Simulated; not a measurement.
# AlNi: the effect of functional

Crystal: AlNi.

```
Ni Al
1.0
     2.82219    0.00000    0.00000
     0.00000    2.82219    0.00000
     0.00000    0.00000    2.82219
Ni Al
1 1
Direct
  0.50000 0.50000 0.50000
  0.00000 0.00000 0.00000
```

The cell isn't the ideal one: volume scaled by 0.94.

Alike in all runs:

```yaml
Program: an electronic-structure code
Task: single point
Potentials_or_basis: all-electron LAPW, scalar-relativistic
Basis_error_allowed: 0.001 eV/atom
k_mesh: 9 × 9 × 9
Occupations: fermi-dirac, width 0.05 eV
Spin: collinear spin, ferromagnetic start
Starting_moments: "[1.0, 0.0] μB"
```

Question: One run gave: pressure 8.4 GPa. Which functional did it use?
A. LDA
B. r2SCAN
C. PBEsol

Answer: B.

```csv
functional,cutoff,pressure (GPa)
LDA,270 eV (chosen from the basis error),1.9
PBEsol,269 eV (chosen from the basis error),7.8
r2SCAN,269 eV (chosen from the basis error),8.4
```

Caveats: the starting moments weren't kept.

Wall times with 2 atoms in the input: LDA single point, 8.1 s; PBEsol single point, 9.2 s; r2SCAN single point, 20 s. They ran on 2 threads of Arm Neoverse V1. The times give a sense of scale, and aren't a controlled comparison. The hosts were shared, and the program was a development build.
